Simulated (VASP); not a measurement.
Crystal: MgRh.

```
Mg Rh
1.0
     3.11265   -0.02336   -0.01133
    -0.02336    3.16623   -0.00054
    -0.01133   -0.00054    3.06624
Mg Rh
1 1
Cartesian
  0.0118 -0.0138 -0.0189
  1.5847 1.6095 1.5349
```

The cell isn't the ideal one: ecut displaced: 600 eV.

Base run:

| Quantity | Value |
| --- | --- |
| Program | VASP 6.6.1 |
| Functional | PBEsol |
| Potentials or basis | VASP PAW PBE potentials, release 64 (Mg, Rh_pv) |
| Cutoff | 520 eV |
| k mesh | 10 × 10 × 10 |
| Occupations | gaussian, width 0.1 eV |
| Spin | no spin polarisation |

Its results: band gap on the k mesh none (metal or under the smearing width); pressure -3.3 GPa; largest force 0.392 eV/Å.

Task: The run is repeated on the same cell with these changes: k mesh from 10 × 10 × 10 to 4 × 4 × 4; further incar settings from ALGO = Fast; EDIFF = 1e-06; NBANDS = 16 to ALGO = Normal; EDIFF = 1e-06; NBANDS = 16. What comes out?

Result: Band gap on the k mesh none (metal or under the smearing width); pressure -4.6 GPa; largest force 0.394 eV/Å.

Caveats: some runs use coarse meshes; the PAW data sets were made with another functional, which shifts forces and pressure a little.

Of two timed runs behind this (PBEsol single point; inputs of 2 atoms), the shorter took 11 s of wall time and the longer 1.7 min, on one MPI rank of Intel Xeon Platinum 8559C (Emerald Rapids). Launch command: `mpirun -np 1 vasp_std > vasp.out`. The hosts were shared with other jobs, which can slow a run.
